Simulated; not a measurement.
B13C2: gradients before and after relaxing the atoms

Start: a computed structure from the Materials Project (it need not be an observed phase), taken as it stands.

Space group R-3m:H (No. 166); a = 5.6487, c = 12.0875 Å, γ = 120.00°.

```
site  Wyckoff  site symmetry       x       y       z
  B1       3b            -3m  0.0000  0.0000  0.5000
  B2      18h             .m  0.1616  0.8384  0.6418
  B8      18h             .m  0.8946  0.1054  0.1132
   C       6c             3m  0.0000  0.0000  0.6188
```

One atom of each set is listed; the run and its k-mesh use a cell of 15 atoms with edges of 5.18, 5.18, 5.18 Å.

Method: Kohn–Sham DFT, PBE, plane waves and PAW, scalar-relativistic, 420 eV cutoff, Γ-centred 7×7×7 k-points, Fermi–Dirac smearing 0.05 eV.

The largest force at the start is 0.27 eV/Å. Relaxing the ions at fixed cell moves them by 0.007 Å at most (atom 14, C) and 0.003 Å rms.

| site | moved (Å) | first shell before | first shell after | V_zz before (10²¹ V/m²) | η before |
| --- | --- | --- | --- | --- | --- |
| B1 | 0.000 | 2 C at 1.44 Å, angle 180° | 2 C at 1.44 Å, angle 180° | -5.46 | 0.00 |
| B2 | 0.002 | 1 C at 1.61 Å, 5 B at 1.78–1.81 Å | 1 C at 1.61 Å, 5 B at 1.78–1.81 Å | -0.57 | 0.87 |
| B8 | 0.001 | 6 B at 1.76–1.81 Å | 6 B at 1.76–1.81 Å | -0.61 | 0.04 |
| C | 0.007 | 4 B at 1.44–1.61 Å | 4 B at 1.44–1.61 Å | -1.21 | 0.00 |

Problem. How do the gradients change?

Solution. 

| site | V_zz after | η after | change of V_zz |
| --- | --- | --- | --- |
| B1 | -5.42 | 0.00 | +0.04 |
| B2 | -0.57 | 0.89 | 0.00 |
| B8 | -0.63 | 0.05 | -0.02 |
| C | -1.14 | 0.00 | +0.07 |

The largest change of V_zz is on C, from -1.21 to -1.14. In per cent, |V_zz| changes by -1 on B (all sites that start above 2).

The run finds no gap above 0.1 eV (a metal, or nearly one), so the gradients can move by 10 % or more with the k-mesh.

Timing: of two timed runs behind this (inputs of 15 atoms), the shorter took 16 s of wall time and the longer 32 s, on one thread of Arm Neoverse V1. Launch command: `dft run input.yaml --threads 1 --pin off --max-ram 2560MiB --backend cpu --events-out ev --progress --plain --runs-dir out`. The hosts were shared, so the times are rough. The program was a development build.
